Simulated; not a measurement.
ZnSe, DFT, LDA, all-electron LAPW, scalar-relativistic, run on 1 thread of Arm Neoverse V1 on a shared host.

The geometry is COD entry 9008857, unchecked; take it as a test cell. The listed cell was then made from it by scaling, straining or moving an atom.

Command: `dft run input.yaml --threads 1 --pin off --max-ram 3072MiB --backend cpu --events-out ev --progress --plain --runs-dir out`

```yaml
crystal:
  lattice:
    - [-0.085014, 2.791293, 2.791293]
    - [2.791293, -0.085014, 2.791293]
    - [2.791293, 2.791293, -0.085014]
  atoms:
    - { symbol: Zn, position: [0.0, 0.0, 0.0] }
    - { symbol: Se, position: [0.75, 0.75, 0.75] }
kpoints:
  mp_grid: { grid: [8, 8, 8] }
  band_path:
    path:
      - [0.0, 0.0, 0.0]
      - [0.5, 0.5, 0.5]
      - [0.2579113083, 0.5, 0.7420886917]
      - [-0.2579113083, 0.2579113083, 0.5]
      - [0.0, 0.0, 0.5]
      - [0.0, 0.0, 0.0]
      - [-0.3789556542, 0.0, 0.3789556542]
      - [0.0, 0.3789556542, 0.6210443458]
      - [0.0, 0.5, 0.5]
    npoints: 5
scf:
  occupations: { method: fermi_dirac, width: 0.03 }
hamiltonian:
  xc: lda
  pseudopotentials: { kind: all_electron, lapw: { basis_error: 0.001 } }
output:
  forces: true
  stress: true
  eigenvalues: true
```

Question: How large is the problem that the program sets up?

Answer: 65 irreducible k-points, 615 plane waves at Γ, 27 bands.

Question: About how long does it take, and how much memory does it use?

Answer: 44 s of wall time for 7 SCF iterations, with a peak of 0.38 GiB. Times on shared machines scatter by tens of per cent.
